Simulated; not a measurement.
# MoP2: tests of the settings, part 3 of 4

Aim, for MoP2: relax the cell with several choices of dispersion correction.

DFT PBE, scalar-relativistic, plane waves, PAW for the base; runs at other levels say so in their headings and inputs. The steps go on from the part before. Steps at another level of theory say so in their titles or inputs.

**5. Relaxing with dispersion correction D4**

input.yaml

```yaml
crystal:
  lattice:
    - [1.5816962839, -5.5984783355, 0.0]
    - [1.5816962839, 5.5984783355, 0.0]
    - [0.0, 0.0, 4.99442287]
  atoms:
    - { symbol: Mo, position: [0.90647496, 0.09352504, 0.49906604] }
    - { symbol: Mo, position: [0.09352504, 0.90647496, 0.99906604] }
    - { symbol: P, position: [0.5691203, 0.4308797, 0.38022744] }
    - { symbol: P, position: [0.4308797, 0.5691203, 0.88022744] }
    - { symbol: P, position: [0.29964667, 0.70035333, 0.19570753] }
    - { symbol: P, position: [0.70035333, 0.29964667, 0.69570753] }
basis:
  ecutwfc: 420
kpoints:
  mp_grid: { grid: [12, 12, 8] }
hamiltonian:
  xc: pbe
  dispersion: d4
scf:
  occupations: { method: gaussian, width: 0.1 }
output:
  forces: true
  stress: true
  eigenvalues: true
relax:
  adjacent_minimum: "off"
  f_tol: 0.01
  max_steps: 60
  cell: { stress_tol: 0.05 }
```

Command:

```console
> dft run input.yaml --threads 1 --pin off --max-ram 2560MiB --backend cpu --events-out ev --progress --plain --runs-dir out
```

What it wrote:

```text
Warning: RAYON_NUM_THREADS=1 ignored (pool sized by the plan → 1); use --threads N
Engine: dft, x86_64-unknown-linux-gnu
Pseudopotentials: kind: paw
Pseudopotential: Mo, paw, valence charge 14, recommended cutoff 420 eV (normal), Mo.paw
Pseudopotential: P, paw, valence charge 5, recommended cutoff 420 eV (normal), P.paw
Functional definition: PBE
  parameter kappa = 0.804
  parameter beta = 0.06672455060314922
  exchange = pbe_x(kappa = kappa, mu = beta*pi^2/3)
  correlation = pbe_c(beta = beta)
Crystal: 6 atoms, lattice volume = 88.452 Å³
Basis set: ecut = 420 eV, 1743 PW (Γ), exchange–correlation on 80×80×72 points (8 copies of the dense FFT grid, shifted against one another)
Bands: 30, of which v1, the nominal top of the filled ones, is band 24 counted from 1 (23 counted from 0)
Symmetry: 4 space group operations
Space group: Cmc21 (ITA 36), of the structure as read, at distance tolerance 4.5e-5 Å
k-points: 215 of 1152 (time reversal used)
Non-local potential: Mo, projectors of the file, l = 0: 3, l = 1: 2, l = 2: 2, l = 3: 1
Non-local potential: P, projectors of the file, l = 0: 2, l = 1: 2, l = 2: 2
PAW form: soft (Blöchl's): semilocal exchange-correlation on the pseudo side does not see the compensation charge
PAW one-centre angular grid: Mo, 590 points (default); XC on 64 Gauss nodes
PAW one-centre angular grid: P, 110 points (default); XC on 64 Gauss nodes
Initial density: superposition of atomic densities (neutral atoms: chi_scale 0, normalization atom), corrected by the library's trained network
Initial wavefunctions: pseudopotential atomic-orbital guess
Functional: x = pbe(κ = 0.804, μ = 0.2195149727645171), c = pbe(β = 0.06672455060314922)
SCF iter   1: F=—  HF=-12941.332547 eV  |F-HF|=—  |Δ(HF+E_count)|=         —  Δρ=6.49e-3  dr2=2.41e-2  ethr=1.77e-3  ⟨swp⟩=6.2  Hψ=30361  notcnv=0
preconditioner: auto → Kerker (q_TF=auto, 2.464 Å⁻¹)  [metal: Δε(μ)=0.012 eV  Ē_g=7.479 eV  σ=0.100 eV  W_gap=0.07  n_scr=22 (ndim 8)  ℏωp=22.3 eV  f_vac=0.000  D(μ)=1.14/eV (n_scr^D=4)]
SCF iter   2: F=—  HF=-12941.333034 eV  |F-HF|=—  |Δ(HF+E_count)|=   4.86e-4  Δρ=3.50e-3  dr2=6.62e-3  ethr=5.02e-5  ⟨swp⟩=1.5  Hψ=8378  notcnv=0  defer=1
SCF iter   3: F=—  HF=-12941.333598 eV  |F-HF|=—  |Δ(HF+E_count)|=   5.64e-4  Δρ=5.21e-4  dr2=2.58e-4  ethr=1.38e-5  ⟨swp⟩=2.5  Hψ=9766  notcnv=0  defer=1
SCF iter   4: F=—  HF=-12941.333574 eV  |F-HF|=—  |Δ(HF+E_count)|=   2.37e-5  Δρ=1.22e-4  dr2=1.36e-5  ethr=5.37e-7  ⟨swp⟩=2.2  Hψ=9376  notcnv=0  defer=1
SCF iter   5: F=—  HF=-12941.333571 eV  |F-HF|=—  |Δ(HF+E_count)|=   2.98e-6  Δρ=2.46e-5  dr2=6.74e-7  ethr=2.83e-8  ⟨swp⟩=2.6  Hψ=9926  notcnv=0  defer=1
SCF iter   6: F=-12941.333572 eV  HF=-12941.333572 eV  |F-HF|=6.95e-10  |Δ(HF+E_count)|=   8.46e-8  Δρ=5.62e-6  dr2=3.15e-8  ethr=2.08e-10  ⟨swp⟩=8.4  Hψ=29687  notcnv=0
SCF 1 converged in 6 iterations: F = -12941.333572 eV  dr2 = 3.15e-8
relax step   1: F+E_penalty+E_count = -12941.33357153 eV  Δ(F+E_penalty+E_count) = +0.000e0 eV  max|allowed force component| = 2.921e-1 eV/Å  Δτ_max = 0.0000 Å  P = -4.007 GPa  Ω = 88.452 Å³  (6 SCF iters, dr2 threshold 1.00e-7 eV, accepted)
Crystal: 6 atoms, lattice volume = 84.937 Å³
Basis set: ecut = 420 eV, 1651 PW (Γ), exchange–correlation on 80×80×72 points (8 copies of the dense FFT grid, shifted against one another)
Initial density: handed on by an earlier stage of this run
Initial wavefunctions: those handed on with the density
iter 1 solved again at ethr=6.98e-5 eV; its pass at ethr=3.10e-3 eV (dr2=3.35e-2 eV) is discarded
SCF iter   1: F=—  HF=-12941.349890 eV  |F-HF|=—  |Δ(HF+E_count)|=         —  Δρ=6.52e-3  dr2=3.34e-2  ethr=6.98e-5  ⟨swp⟩=1.0  Hψ=34364  notcnv=0
preconditioner: auto → Kerker (q_TF=auto, 2.481 Å⁻¹)  [metal: Δε(μ)=0.016 eV  Ē_g=7.713 eV  σ=0.100 eV  W_gap=0.09  n_scr=22 (ndim 8)  ℏωp=22.8 eV  f_vac=0.000  D(μ)=1.21/eV (n_scr^D=4)]
SCF iter   2: F=—  HF=-12941.344818 eV  |F-HF|=—  |Δ(HF+E_count)|=   5.07e-3  Δρ=3.82e-3  dr2=1.22e-2  ethr=6.97e-5  ⟨swp⟩=1.0  Hψ=6450  notcnv=0
SCF iter   3: F=—  HF=-12941.342048 eV  |F-HF|=—  |Δ(HF+E_count)|=   2.77e-3  Δρ=4.11e-4  dr2=1.79e-4  ethr=2.54e-5  ⟨swp⟩=2.7  Hψ=10573  notcnv=0
SCF iter   4: F=—  HF=-12941.342041 eV  |F-HF|=—  |Δ(HF+E_count)|=   7.09e-6  Δρ=1.06e-4  dr2=1.47e-5  ethr=3.72e-7  ⟨swp⟩=2.4  Hψ=10467  notcnv=0
SCF iter   5: F=—  HF=-12941.342041 eV  |F-HF|=—  |Δ(HF+E_count)|=   1.48e-7  Δρ=2.14e-5  dr2=6.05e-7  ethr=3.06e-8  ⟨swp⟩=2.6  Hψ=9938  notcnv=0
SCF iter   6: F=-12941.342041 eV  HF=-12941.342041 eV  |F-HF|=7.77e-10  |Δ(HF+E_count)|=   1.06e-8  Δρ=5.04e-6  dr2=2.03e-8  ethr=1.25e-9  ⟨swp⟩=5.3  Hψ=26001  notcnv=0
SCF 2 converged in 6 iterations: F = -12941.342041 eV  dr2 = 2.03e-8
relax step   2: F+E_penalty+E_count = -12941.34204091 eV  Δ(F+E_penalty+E_count) = -8.469e-3 eV  max|allowed force component| = 2.540e-1 eV/Å  Δτ_max = 0.0599 Å  P = +1.939 GPa  Ω = 84.937 Å³  energy of the carried Pulay correction = +7.977e-4 eV  (6 SCF iters, dr2 threshold 6.00e-7 eV, accepted)
Crystal: 6 atoms, lattice volume = 86.257 Å³
Basis set: ecut = 420 eV, 1695 PW (Γ), exchange–correlation on 80×80×72 points (8 copies of the dense FFT grid, shifted against one another)
iter 1 solved again at ethr=2.42e-5 eV; its pass at ethr=3.10e-3 eV (dr2=1.16e-2 eV) is discarded
SCF iter   1: F=—  HF=-12941.375710 eV  |F-HF|=—  |Δ(HF+E_count)|=         —  Δρ=3.65e-3  dr2=1.13e-2  ethr=2.42e-5  ⟨swp⟩=1.1  Hψ=33516  notcnv=0
preconditioner: auto → Kerker (q_TF=auto, 2.474 Å⁻¹)  [metal: Δε(μ)=0.006 eV  Ē_g=7.641 eV  σ=0.100 eV  W_gap=0.03  n_scr=22 (ndim 8)  ℏωp=22.6 eV  f_vac=0.000  D(μ)=1.19/eV (n_scr^D=4)]
SCF iter   2: F=—  HF=-12941.373965 eV  |F-HF|=—  |Δ(HF+E_count)|=   1.75e-3  Δρ=2.12e-3  dr2=4.02e-3  ethr=2.36e-5  ⟨swp⟩=1.0  Hψ=6450  notcnv=0
SCF iter   3: F=—  HF=-12941.373041 eV  |F-HF|=—  |Δ(HF+E_count)|=   9.24e-4  Δρ=2.24e-4  dr2=7.02e-5  ethr=8.37e-6  ⟨swp⟩=2.5  Hψ=9928  notcnv=0
SCF iter   4: F=—  HF=-12941.373034 eV  |F-HF|=—  |Δ(HF+E_count)|=   7.70e-6  Δρ=6.67e-5  dr2=5.18e-6  ethr=1.46e-7  ⟨swp⟩=2.4  Hψ=9589  notcnv=0
iter 5 did not close the SCF: its close was put off for the readings that it lacked (scf_convergence_deferred on its scf_iter line)
SCF iter   5: F=-12941.373033 eV  HF=-12941.373033 eV  |F-HF|=1.01e-7  |Δ(HF+E_count)|=   1.37e-7  Δρ=1.24e-5  dr2=2.40e-7  ethr=1.08e-8  ⟨swp⟩=2.5  Hψ=9728  notcnv=0
SCF iter   6: F=-12941.373033 eV  HF=-12941.373033 eV  |F-HF|=2.27e-10  |Δ(HF+E_count)|=   4.75e-9  Δρ=3.29e-6  dr2=8.52e-9  ethr=4.99e-10  ⟨swp⟩=2.6  Hψ=22827  notcnv=0
SCF 3 converged in 6 iterations: F = -12941.373033 eV  dr2 = 8.52e-9
relax step   3: F+E_penalty+E_count = -12941.37303339 eV  Δ(F+E_penalty+E_count) = -3.099e-2 eV  max|allowed force component| = 4.232e-2 eV/Å  Δτ_max = 0.0285 Å  P = -0.116 GPa  Ω = 86.257 Å³  energy of the carried Pulay correction = +4.942e-4 eV  (6 SCF iters, dr2 threshold 6.00e-7 eV, accepted)
Crystal: 6 atoms, lattice volume = 86.216 Å³
Basis set: ecut = 420 eV, 1687 PW (Γ), exchange–correlation on 80×80×72 points (8 copies of the dense FFT grid, shifted against one another)
iter 1 solved again at ethr=9.70e-8 eV; its pass at ethr=3.10e-3 eV (dr2=4.66e-5 eV) is discarded
SCF iter   1: F=—  HF=-12941.373305 eV  |F-HF|=—  |Δ(HF+E_count)|=         —  Δρ=2.59e-4  dr2=4.75e-5  ethr=9.70e-8  ⟨swp⟩=2.7  Hψ=32027  notcnv=0
preconditioner: auto → Kerker (q_TF=auto, 2.475 Å⁻¹)  [metal: Δε(μ)=0.007 eV  Ē_g=7.639 eV  σ=0.100 eV  W_gap=0.04  n_scr=22 (ndim 8)  ℏωp=22.6 eV  f_vac=0.000  D(μ)=1.18/eV (n_scr^D=4)]
SCF iter   2: F=—  HF=-12941.373295 eV  |F-HF|=—  |Δ(HF+E_count)|=   1.08e-5  Δρ=1.46e-4  dr2=1.54e-5  ethr=9.70e-8  ⟨swp⟩=1.0  Hψ=6450  notcnv=0
SCF iter   3: F=—  HF=-12941.373291 eV  |F-HF|=—  |Δ(HF+E_count)|=   3.66e-6  Δρ=1.95e-5  dr2=6.09e-7  ethr=3.21e-8  ⟨swp⟩=2.7  Hψ=9984  notcnv=0
iter 4 did not close the SCF: its close was put off for the readings that it lacked (scf_convergence_deferred on its scf_iter line)
SCF iter   4: F=-12941.373291 eV  HF=-12941.373291 eV  |F-HF|=1.96e-8  |Δ(HF+E_count)|=   1.18e-7  Δρ=6.69e-6  dr2=4.78e-8  ethr=1.27e-9  ⟨swp⟩=2.0  Hψ=8890  notcnv=0
iter 5 did not close the SCF: its close was put off for the readings that it lacked (scf_convergence_deferred on its scf_iter line)
SCF iter   5: F=-12941.373291 eV  HF=-12941.373291 eV  |F-HF|=2.96e-10  |Δ(HF+E_count)|=   3.77e-9  Δρ=1.12e-6  dr2=1.17e-9  ethr=9.97e-11  ⟨swp⟩=2.5  Hψ=9216  notcnv=0
SCF iter   6: F=-12941.373291 eV  HF=-12941.373291 eV  |F-HF|=1.82e-12  |Δ(HF+E_count)|=  5.82e-11  Δρ=2.77e-7  dr2=6.56e-11  ethr=2.44e-12  ⟨swp⟩=1.0  Hψ=17876  notcnv=0
SCF 4 converged in 6 iterations: F = -12941.373291 eV  dr2 = 6.56e-11
relax step   4: F+E_penalty+E_count = -12941.37329076 eV  Δ(F+E_penalty+E_count) = -2.574e-4 eV  max|allowed force component| = 2.083e-2 eV/Å  Δτ_max = 0.0019 Å  P = -0.017 GPa  Ω = 86.216 Å³  energy of the carried Pulay correction = +5.038e-4 eV  (6 SCF iters, dr2 threshold 1.68e-7 eV, accepted)
Crystal: 6 atoms, lattice volume = 86.269 Å³
iter 1 solved again at ethr=1.13e-7 eV; its pass at ethr=3.10e-3 eV (dr2=5.44e-5 eV) is discarded
SCF iter   1: F=—  HF=-12941.373183 eV  |F-HF|=—  |Δ(HF+E_count)|=         —  Δρ=2.32e-4  dr2=5.95e-5  ethr=1.13e-7  ⟨swp⟩=2.4  Hψ=31080  notcnv=0
preconditioner: auto → Kerker (q_TF=auto, 2.474 Å⁻¹)  [metal: Δε(μ)=0.007 eV  Ē_g=7.635 eV  σ=0.100 eV  W_gap=0.04  n_scr=22 (ndim 8)  ℏωp=22.6 eV  f_vac=0.000  D(μ)=1.18/eV (n_scr^D=4)]
SCF iter   2: F=—  HF=-12941.373173 eV  |F-HF|=—  |Δ(HF+E_count)|=   1.01e-5  Δρ=1.27e-4  dr2=1.62e-5  ethr=1.13e-7  ⟨swp⟩=1.0  Hψ=6450  notcnv=0
SCF iter   3: F=—  HF=-12941.373168 eV  |F-HF|=—  |Δ(HF+E_count)|=   5.26e-6  Δρ=1.94e-5  dr2=5.14e-7  ethr=3.37e-8  ⟨swp⟩=2.4  Hψ=9384  notcnv=0
iter 4 did not close the SCF: its close was put off for the readings that it lacked (scf_convergence_deferred on its scf_iter line)
SCF iter   4: F=-12941.373168 eV  HF=-12941.373168 eV  |F-HF|=4.98e-10  |Δ(HF+E_count)|=   1.11e-7  Δρ=4.48e-6  dr2=1.53e-8  ethr=1.07e-9  ⟨swp⟩=2.0  Hψ=9050  notcnv=0
iter 5 did not close the SCF: its close was put off for the readings that it lacked (scf_convergence_deferred on its scf_iter line)
SCF iter   5: F=-12941.373168 eV  HF=-12941.373168 eV  |F-HF|=3.87e-10  |Δ(HF+E_count)|=   2.12e-9  Δρ=9.52e-7  dr2=1.17e-9  ethr=3.18e-11  ⟨swp⟩=2.0  Hψ=9638  notcnv=0
SCF iter   6: F=-12941.373168 eV  HF=-12941.373168 eV  |F-HF|=3.27e-11  |Δ(HF+E_count)|=  8.37e-11  Δρ=2.46e-7  dr2=9.37e-11  ethr=2.44e-12  ⟨swp⟩=1.4  Hψ=18104  notcnv=0
SCF 5 converged in 6 iterations: F = -12941.373168 eV  dr2 = 9.37e-11
relax step   5: F+E_penalty+E_count = -12941.37316806 eV  Δ(F+E_penalty+E_count) = +1.227e-4 eV  max|allowed force component| = 3.679e-2 eV/Å  Δτ_max = 0.0020 Å  P = -0.175 GPa  Ω = 86.269 Å³  energy of the carried Pulay correction = +4.917e-4 eV  (6 SCF iters, dr2 threshold 2.71e-8 eV, rejected (line search))
Crystal: 6 atoms, lattice volume = 86.202 Å³
iter 1 solved again at ethr=7.17e-8 eV; its pass at ethr=3.10e-3 eV (dr2=3.44e-5 eV) is discarded
SCF iter   1: F=—  HF=-12941.373358 eV  |F-HF|=—  |Δ(HF+E_count)|=         —  Δρ=2.07e-4  dr2=3.68e-5  ethr=7.17e-8  ⟨swp⟩=2.1  Hψ=31708  notcnv=0
preconditioner: auto → Kerker (q_TF=auto, 2.475 Å⁻¹)  [metal: Δε(μ)=0.007 eV  Ē_g=7.641 eV  σ=0.100 eV  W_gap=0.04  n_scr=22 (ndim 8)  ℏωp=22.6 eV  f_vac=0.000  D(μ)=1.18/eV (n_scr^D=4)]
SCF iter   2: F=—  HF=-12941.373353 eV  |F-HF|=—  |Δ(HF+E_count)|=   5.08e-6  Δρ=1.18e-4  dr2=1.12e-5  ethr=7.17e-8  ⟨swp⟩=1.0  Hψ=6450  notcnv=0
SCF iter   3: F=—  HF=-12941.373347 eV  |F-HF|=—  |Δ(HF+E_count)|=   6.23e-6  Δρ=1.50e-5  dr2=2.83e-7  ethr=2.34e-8  ⟨swp⟩=2.7  Hψ=9995  notcnv=0
SCF iter   4: F=—  HF=-12941.373347 eV  |F-HF|=—  |Δ(HF+E_count)|=   3.43e-7  Δρ=4.10e-6  dr2=1.28e-8  ethr=5.90e-10  ⟨swp⟩=2.3  Hψ=9340  notcnv=0
SCF iter   5: F=—  HF=-12941.373347 eV  |F-HF|=—  |Δ(HF+E_count)|=   1.72e-9  Δρ=8.76e-7  dr2=7.96e-10  ethr=2.67e-11  ⟨swp⟩=2.2  Hψ=9826  notcnv=0
SCF iter   6: F=-12941.373347 eV  HF=-12941.373347 eV  |F-HF|=7.28e-12  |Δ(HF+E_count)|=  9.82e-11  Δρ=2.10e-7  dr2=5.25e-11  ethr=1.00e-12  ⟨swp⟩=4.6  Hψ=22836  notcnv=0
SCF 6 converged in 6 iterations: F = -12941.373347 eV  dr2 = 5.25e-11
relax step   6: F+E_penalty+E_count = -12941.37334699 eV  Δ(F+E_penalty+E_count) = -5.623e-5 eV  max|allowed force component| = 3.925e-3 eV/Å  Δτ_max = 0.0009 Å  P = +0.012 GPa  Ω = 86.202 Å³  energy of the carried Pulay correction = +5.068e-4 eV  (6 SCF iters, accepted)
Initial wavefunctions: pseudopotential atomic-orbital guess (no wavefunctions were taken with the density)
iter 1 solved again at ethr=1.70e-7 eV; its pass at ethr=3.10e-3 eV (dr2=8.15e-5 eV) is discarded
SCF iter   1: F=—  HF=-12941.372876 eV  |F-HF|=—  |Δ(HF+E_count)|=         —  Δρ=4.17e-5  dr2=2.06e-7  ethr=1.70e-7  ⟨swp⟩=3.1  Hψ=46775  notcnv=0
SCF iter   2: F=—  HF=-12941.372874 eV  |F-HF|=—  |Δ(HF+E_count)|=   1.67e-6  Δρ=2.19e-5  dr2=5.39e-8  ethr=4.30e-10  ⟨swp⟩=2.0  Hψ=11010  notcnv=0
SCF iter   3: F=—  HF=-12941.372874 eV  |F-HF|=—  |Δ(HF+E_count)|=   7.35e-8  Δρ=1.01e-6  dr2=2.97e-10  ethr=1.12e-10  ⟨swp⟩=2.8  Hψ=11612  notcnv=0
iter 4 did not close the SCF: its close was put off for the readings that it lacked (scf_convergence_deferred on its scf_iter line)
SCF iter   4: F=-12941.372874 eV  HF=-12941.372874 eV  |F-HF|=1.09e-11  |Δ(HF+E_count)|=  1.80e-10  Δρ=1.75e-7  dr2=1.89e-11  ethr=1.00e-12  ⟨swp⟩=2.0  Hψ=10539  notcnv=0
iter 5 did not close the SCF: its close was put off for the readings that it lacked (scf_convergence_deferred on its scf_iter line)
SCF iter   5: F=-12941.372874 eV  HF=-12941.372874 eV  |F-HF|=3.64e-12  |Δ(HF+E_count)|=    0.00e0  Δρ=2.99e-8  dr2=6.78e-13  ethr=1.00e-12  ⟨swp⟩=1.0  Hψ=6450  notcnv=0
iter 6 did not close the SCF: its close was put off for the readings that it lacked (scf_convergence_deferred on its scf_iter line)
SCF iter   6: F=-12941.372874 eV  HF=-12941.372874 eV  |F-HF|=3.64e-12  |Δ(HF+E_count)|=  3.64e-12  Δρ=4.25e-9  dr2=1.62e-14  ethr=1.00e-12  ⟨swp⟩=1.0  Hψ=6450  notcnv=0
iter 7 did not close the SCF: its close was put off for the readings that it lacked (scf_convergence_deferred on its scf_iter line)
SCF iter   7: F=-12941.372874 eV  HF=-12941.372874 eV  |F-HF|=1.82e-12  |Δ(HF+E_count)|=  3.64e-12  Δρ=1.30e-9  dr2=2.42e-15  ethr=1.00e-12  ⟨swp⟩=1.0  Hψ=6450  notcnv=0
SCF iter   8: F=-12941.372874 eV  HF=-12941.372874 eV  |F-HF|=3.64e-12  |Δ(HF+E_count)|=  3.64e-12  Δρ=4.18e-10  dr2=2.41e-16  ethr=1.00e-12  ⟨swp⟩=1.0  Hψ=13778  notcnv=0
SCF 7 converged in 8 iterations: F = -12941.372874 eV  dr2 = 2.41e-16
relax step   7: F+E_penalty+E_count = -12941.37287441 eV  Δ(F+E_penalty+E_count) = +4.726e-4 eV  max|allowed force component| = 3.907e-3 eV/Å  Δτ_max = 0.0000 Å  P = +0.007 GPa  Ω = 86.202 Å³  stress off target by 2.63e-2 GPa  SCF on the basis re-selected at this cell (its energy is not comparable with the rows above)  (8 SCF iters)
basis re-selected at this cell: Δ(F+E_penalty+E_count) = +4.726e-4 eV, ΔP = -0.004 GPa vs the last step (what re-selecting the basis moved, of the pressure what is left beyond the Pulay correction that the steps carried, after the strain that the cell walked since its last selection, with what the two solves' SCF thresholds leave and, on support functions, any second-order correction that the steps lacked; it is no measure of the basis error at this ecutwfc). This SCF's stress stands 2.63e-2 GPa from its target on what of the cell is left free (relax.cell.stress_tol is 5.00e-2 GPa) and its largest allowed force component is 3.91e-3 eV/Å (relax.f_tol is 1.00e-2 eV/Å): within both
SCF converged after 8 iterations
Free energy (F): -12941.372874 eV
Harris-Foulkes:  -12941.372874 eV  (|F-HF|=3.64e-12)
Internal energy: -12941.366966 eV  (E = F + TS)
E sigma→0 (E₀):  -12941.369920 eV
Entropy (-TS):   -0.005908 eV (-0.985 meV/atom)
Fermi energy:    15.022170 eV
--- Per-component energies (eV) ---
  E_band       = -118.089945
  E_kinetic    = 1180.118774
  E_local      = -2488.137872  (includes V_loc(G=0)·N_el)
  E_nonlocal   = 419.386115
  E_hartree    = 900.140270
  E_xc         = -620.415748
  E_vxc        = -711.352079  (∫ρ·V_xc dr)
  E_paw        = -8680.231494  (= ΣΔE_a)
  E_vpaw       = -318.385535  (= ΣTr[D̂ρ^β])
  E_aug_tail   = 0.000112  (compensation charges beyond the density's cutoff)
  E_ewald      = -3648.855382
  E_disp       = -3.371741  (pairwise vdW)
  E_smearing   = -0.005908  (= −TS)
  E_closure    = 0.000000  (closes the sum)
  Σ components = -12941.372874   (vs F -12941.372874, Δ=0.00e0)
--- Forces (eV/Å), atoms counted from 1 ---
  atom   1  Mo     0.00000000    -0.00166733     0.00390681
  atom   2  Mo     0.00000000     0.00166733     0.00390681
  atom   3  P      0.00000000    -0.00158433    -0.00194304
  atom   4  P      0.00000000     0.00158433    -0.00194304
  atom   5  P      0.00000000     0.00030308    -0.00196377
  atom   6  P      0.00000000    -0.00030308    -0.00196377
  max |Σ_I F_I| component: 1.46e-9 eV/Å
--- Stress (GPa, compression-positive) ---
        0.006937       0.000000       0.000000
        0.000000       0.026298       0.000000
        0.000000       0.000000      -0.011840
  P = ⅓ Tr σ = 0.0071 GPa (0.071 kbar)
--- Band table (eV; the first three rows and the last of 215) ---
  k-point 0: bands = ["-45.8872", "-45.8714", "-20.0772", "-20.0412", "-20.0286", "-20.0196", "-19.9482", "-19.9393", "0.1259", "2.6423", "4.9131", "5.6387", "8.3592", "8.9015", "10.0184", "10.5172", "11.1609", "12.6429", "12.6745", "12.7533", "13.0519", "13.6175", "13.8439", "14.1925", "15.4257", "16.1151", "16.4005", "16.9166", "17.6481", "19.2636"]
  k-point 1: bands = ["-45.8866", "-45.8720", "-20.0767", "-20.0404", "-20.0320", "-20.0205", "-19.9466", "-19.9386", "0.2152", "2.5856", "4.9397", "5.4245", "8.3948", "9.0580", "9.3671", "11.0454", "11.3738", "12.3851", "12.5966", "12.7194", "13.3990", "13.6573", "13.8176", "14.3619", "15.5056", "16.1537", "16.5022", "17.0881", "17.5978", "19.1551"]
  k-point 2: bands = ["-45.8849", "-45.8737", "-20.0747", "-20.0408", "-20.0380", "-20.0228", "-19.9429", "-19.9372", "0.4764", "2.3653", "5.0041", "5.1098", "8.0824", "8.5710", "9.8303", "11.4868", "11.7840", "12.1057", "12.3052", "12.7872", "13.7701", "13.8092", "13.9276", "14.6588", "15.7067", "16.2024", "16.7800", "17.4724", "17.5351", "19.0081"]
  k-point 214: bands = ["-45.8793", "-45.8793", "-20.0693", "-20.0693", "-20.0304", "-20.0304", "-19.9300", "-19.9300", "1.8592", "1.8592", "3.7451", "3.7451", "9.6140", "9.6140", "10.8216", "10.8216", "12.0831", "12.0831", "12.2505", "12.2505", "13.4364", "13.4364", "13.9684", "13.9684", "16.2448", "16.2448", "17.6553", "17.6553", "17.9438", "17.9438"]
--- Relaxed structure (6 steps of the walk, 5 accepted, 1 SCFs on fresh bases) ---
  F+E_penalty+E_count = -12941.37287441 eV   max|allowed force component| = 3.907e-3 eV/Å   (the final SCF, on the basis selected at the relaxed cell)
  cell:  # Å, volume = 86.2023 Å³
    - [1.5626250856514217, -5.569233509956244, 0.0]
    - [1.5626250856514217, 5.569233509956244, 0.0]
    - [0.0, 0.0, 4.952663049715727]
  atoms:
    - { symbol: Mo, position: [0.9067034939191547, 0.09329650608084528, 0.49759241285705197] }
    - { symbol: Mo, position: [0.09329650608084528, 0.9067034939191547, 0.9975924128570518] }
    - { symbol: P, position: [0.5701900655331883, 0.4298099344668117, 0.3804028019661349] }
    - { symbol: P, position: [0.4298099344668117, 0.5701900655331883, 0.8804028019661349] }
    - { symbol: P, position: [0.2968587231639987, 0.7031412768360012, 0.1970057951768135] }
    - { symbol: P, position: [0.7031412768360012, 0.2968587231639987, 0.6970057951768135] }
```

Wall time 4.4 min (1 thread of AMD EPYC 7R43 (Zen 3), shared host); peak memory 0.76 GiB.

Step by step:

| step | E - E(step 1) (eV/cell) | largest force component (eV/Å) | pressure (GPa) | volume (Å³) |
| --- | --- | --- | --- | --- |
| 1 | 0.0000 | 0.2921 | -4.01 | 88.45 |
| 2 | -0.0085 | 0.2540 | 1.94 | 84.94 |
| 3 | -0.0395 | 0.0423 | -0.12 | 86.26 |
| 4 | -0.0397 | 0.0208 | -0.02 | 86.22 |
| 5 | -0.0396 | 0.0368 | -0.18 | 86.27 |
| 6 | -0.0398 | 0.0039 | 0.01 | 86.20 |
| 7 | -0.0393 | 0.0039 | 0.01 | 86.20 |

Step 1 is the start. Step 7 repeats the geometry before it on a plane-wave basis chosen anew for that cell, so its energy need not be comparable with the rows above. Step 5 was tried and not accepted.

Lengths and angles in the start's conventional setting:

|  | before | after | change |
| --- | --- | --- | --- |
| a (Å) | 3.163 | 3.125 | -1.2 % |
| b (Å) | 11.197 | 11.138 | -0.5 % |
| c (Å) | 4.994 | 4.953 | -0.8 % |
| volume (Å³/atom) | 14.74 | 14.37 | -2.5 % |
| shortest distance (Å) | 2.154 | 2.157 | +0.1 % |
| space group (0.01 Å) | Cmc2_1 | Cmc2_1 | same |

Forces and stress were held to the start's 4 operations: a distortion of lower symmetry was not tested.

This run gives -2156.8950 eV/atom at zero smearing, volume 14.37 Å³/atom and no gap on the mesh.

(Part 3 of 4 ends here.)
